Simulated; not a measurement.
Input and command of a calculation (plane waves; scalar-relativistic PAW potentials unless the input names others):

```yaml
crystal:
  lattice:
    - [-3.9908822801, 3.9908822801, 3.9908822801]
    - [3.9908822801, -3.9908822801, 3.9908822801]
    - [3.9908822801, 3.9908822801, -3.9908822801]
  atoms:
    - { symbol: K, position: [-0.25, -0.25, 0.5] }
    - { symbol: K, position: [0.0, 0.5, 0.0] }
    - { symbol: K, position: [0.5, 0.0, 0.0] }
    - { symbol: Mg, position: [0.4860031159, 0.4860031159, -0.0279937682] }
    - { symbol: Mg, position: [0.0139968841, 0.0139968841, 0.0279937682] }
    - { symbol: Mg, position: [0.0139968841, 0.4860031159, 0.5] }
    - { symbol: Mg, position: [0.4860031159, 0.0139968841, 0.5] }
    - { symbol: F, position: [0.4626191815, 0.75, 0.2126191815] }
    - { symbol: F, position: [0.002269627, 0.25, 0.252269627] }
    - { symbol: F, position: [0.0373808185, 0.75, 0.7873808185] }
    - { symbol: F, position: [0.497730373, 0.25, 0.747730373] }
    - { symbol: F, position: [0.75, 0.4626191815, 0.2126191815] }
    - { symbol: F, position: [0.25, 0.002269627, 0.252269627] }
    - { symbol: F, position: [0.25, 0.497730373, 0.747730373] }
    - { symbol: F, position: [0.75, 0.0373808185, 0.7873808185] }
    - { symbol: F, position: [0.25, 0.75, 0.5] }
    - { symbol: F, position: [0.75, 0.25, 0.5] }
    - { symbol: F, position: [0.75, 0.75, 0.0] }
    - { symbol: F, position: [0.25, 0.25, 0.0] }
total_charge: -1
basis:
  ecutwfc: 420
kpoints:
  mp_grid: { grid: [4, 4, 4] }
hamiltonian:
  xc: pbesol
scf:
  occupations: { method: fermi_dirac, width: 0.3 }
  n_extra_bands: 0
  max_iter: 100
output:
  forces: true
  eigenvalues: true
  stress: true
```

```bash
dft run input.yaml --threads 4 --pin off --max-ram 9216MiB --backend cpu --events-out ev --progress --plain --runs-dir out
```

**Question.** What will the program do with this input?

**Answer.** The program refuses it, because of too few bands (scf.n_extra_bands: not typed → 0). Also changed, but not at fault: scf.occupations: {"method": "gaussian", "width": 0.05} → {"method": "fermi_dirac", "width": 0.3}. With the sound run's settings it is accepted.

Abridged log:
```
Error: inconsistent input (scf.n_extra_bands, scf.occupations.method): n_bands = 76 leaves no empty band above the 76 bands per channel that the deck's 152 electrons occupy, and the occupations search for the Fermi level (a smearing at a finite width, or tetrahedra): a level found among occupied bands alone can fill a metal as an insulator; raise scf.n_extra_bands until at least 77 bands are solved (omitted, it auto-derives to 102) (see scf.n_extra_bands in the input reference)
```